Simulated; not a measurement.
A calculation with the unnamed code. Plane-wave DFT: natural occupations of the f shells on orthogonalised atomic orbitals at the end of the run, rising, by spin; atoms or cell relaxed as the task says.

```
cell
1.0
     4.2194    4.2194    0.0000
     4.2194   -4.2194    0.0000
     0.0000    0.0000   -9.8682
Y Gd Si Pt
1 3 8 8
Direct
  0.7524 0.2537 0.2572
  0.2506 0.7553 0.2563
  0.7476 0.7545 0.7481
  0.2468 0.2496 0.7448
  0.4959 0.4973 0.4995
  0.9985 0.9998 0.4967
  0.5030 0.9983 0.5012
  0.0001 0.4963 0.5021
  0.2437 0.7500 0.8657
  0.7565 0.2500 0.8689
  0.2484 0.2534 0.1328
  0.7533 0.7438 0.1349
  0.9982 0.0010 0.9962
  0.5003 0.5042 0.0025
  0.4960 0.9967 0.9970
  0.9983 0.5030 0.0015
  0.7531 0.2521 0.6231
  0.2430 0.7604 0.6247
  0.7530 0.7527 0.3759
  0.2551 0.2515 0.3752
```

Starting moments (μB): Gd number 1 7, Gd number 2 7, Gd number 3 7; others 0.

| quantity | value |
| --- | --- |
| cell charge | 0 e |
| spin | collinear |
| scf start | atoms |
| lower state search | off |
| functional | PBE |
| wave cutoff | 420 eV |
| k mesh | 4, 4, 2 |
| k shift | 0, 0, 0 mesh steps |
| gaussian smearing | 0.05 eV |
| task | relax cell and atoms |

Q: How are the f shells occupied at the end?

A: 

```
shell atom  shell element  shell spin  shell occupation 1 (e)  shell occupation 2 (e)  shell occupation 3 (e)  shell occupation 4 (e)  shell occupation 5 (e)  shell occupation 6 (e)  shell occupation 7 (e)
         2             Gd          up                       1                       1                       1                       1                       1                       1                       1
         2             Gd        down                    0.01                    0.01                    0.02                    0.02                    0.02                    0.03                    0.04
         3             Gd          up                       1                       1                       1                       1                       1                       1                       1
         3             Gd        down                    0.01                    0.01                    0.02                    0.02                    0.02                    0.03                    0.03
         4             Gd          up                       1                       1                       1                       1                       1                       1                       1
         4             Gd        down                    0.01                    0.01                    0.02                    0.02                    0.02                    0.03                    0.03
```

Caveats: Gd without a U keeps its half-filled shell, but its 4f levels lie too near the Fermi level; occupations loosely converged; open f or d shells may hold a state above the lowest.

The PBE cell relaxation behind this (20 atoms in its input) needed 6.2 min on 8 threads of Arm Neoverse V1, with a peak memory of 3.2 GiB. The command was `dft run input.yaml --threads 8 --pin off --max-ram 14336MiB --backend cpu --events-out ev --progress --plain --runs-dir out`. The host was shared with other jobs. The program was a development build.
